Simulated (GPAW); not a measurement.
## Sn: relaxation of cell and atoms with PBEsol

Crystal: Sn.

```
CELL_PARAMETERS angstrom
-2.94014 2.94014 1.59930
2.94014 -2.94014 1.59930
2.94014 2.94014 -1.59930
ATOMIC_POSITIONS crystal
Sn 0.00000 0.00000 0.00000
Sn 0.75000 0.25000 0.50000
```

| Item | Value |
| --- | --- |
| Program | GPAW 26.7.0 |
| Task | relaxation of cell and atoms |
| Functional | PBEsol |
| Potentials or basis | PAW data sets generated in the run's folder for this functional |
| Cutoff | 600 eV |
| Basis | pw |
| k mesh | 7 × 7 × 7 |
| Occupations | fermi-dirac, width 0.05 eV |
| Spin | no spin polarisation |
| Maxiter | 150 |
| Optimizer | BFGS |
| Fmax | 0.02 eV/Å |
| Max steps | 60 |
| Convergence | density=1e-05 forces=0.0001 |

- Relaxed volume: 26.70 Å³/atom
- Relaxed cell: a = 4.393 Å, b = 4.393 Å, c = 4.393 Å, α = 97.56°, β = 97.56°, γ = 137.48°
- Space group after relaxing (to 0.05 Å): I4_1/amd (No. 141)
- Energy gained by relaxing: 6.3 meV/atom
- Ionic steps: 7
- Pressure after relaxing: -0.1 GPa
- Band gap on the k mesh: none (metal or under the smearing width)

The path:
| step | energy change (eV) | largest force (eV/Å) | pressure (GPa) | volume (Å³) |
| --- | --- | --- | --- | --- |
| 1 | 0.0000 | 0.0000 | -1.87 | 55.30 |
| 2 | -0.0041 | 0.0000 | -1.54 | 54.92 |
| 3 | -0.0122 | 0.0000 | 0.12 | 53.23 |
| 4 | -0.0123 | 0.0000 | 0.03 | 53.31 |
| 5 | -0.0123 | 0.0000 | -0.04 | 53.37 |
| 6 | -0.0125 | 0.0000 | -0.09 | 53.43 |
| 7 | -0.0126 | 0.0000 | -0.07 | 53.41 |

Final structure:
```xyz
2
Lattice="-2.8951 2.8951 1.5931 2.8951 -2.8951 1.5931 2.8951 2.8951 -1.5931" Properties=species:S:1:pos:R:3 pbc="T T T"
Sn    0.0000    0.0000    0.0000
Sn    0.0000    2.8951    0.7965
```

Levels at points of the mesh, in eV from the Fermi level:
```tsv
k point	band 10	band 11	band 12	band 13	band 14	band 15	band 16	band 17	band 18	band 19
(0.00, 0.00, 0.00)	-21.01	-11.20	-3.43	-1.94	-1.94	3.01	6.42	6.42	6.83	6.93
```

It took 3 min on 1 thread of Arm Neoverse V1, on a shared host, peak memory 0.29 GiB.

Caveat: the real-space grid changes only in steps as the cell moves.
